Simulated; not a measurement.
**RbCl: strain energy, fitted**

RbCl, Pm-3m, a = 3.998 Å. This isn't the usual stable structure of the compound. The program: PBE, PAW, 420 eV, Γ-centred 6×6×6 mesh on 2 atoms, Gaussian smearing 0.02 eV; no spin polarisation. Series: strain along c alone, the other axes held, atoms fixed by symmetry; x is the strain in per cent. y is the free energy over the unstrained cell, V0 = 31.964 Å³/atom.

```tsv
x (%)	y (meV/atom)
-4.5	?
-3.0	3.96
-1.5	1.03
0.0	0.00
1.5	0.75
3.0	3.16
4.5	7.15
```

Question: Fit y = c2 x² + c3 x³ to the other rows, turn c2 into a modulus, and predict the missing energy.

Answer: Least squares on the rows shown. y = 0.4025 x² − 0.01162 x³. In eV per unit strain² c2 is 4.025; this is C33 with relaxed ions (E = ½ C33 V0 ε²): 2 × 4.025 × 160.2 / (31.964) = 40 GPa. The unstrained cell keeps some stress along the strain, worth a slope of -0.08 meV/atom per %, which the form leaves out. With a term in x⁴ added, the coefficient of x² becomes 0.3780, 6 % less, which shows how far this figure hangs on the form. At x = -4.5 the fit asked for gives 9.21 meV/atom. The run gave 8.92 meV/atom, so the fit is 0.29 meV/atom too high, 3.3 % of the span of the series, against an rms of 0.10 meV/atom on the fitted rows. The row lies outside the fitted range. With a term in x⁴ added, a fit to the same known rows predicts 9.88 meV/atom, further off still.

Cost: 14 of the runs behind this (inputs of 2 atoms) took 0.72 to 3.1 s of wall time each (median 1.5 s), on one thread (processor not recorded). The program was a development build.
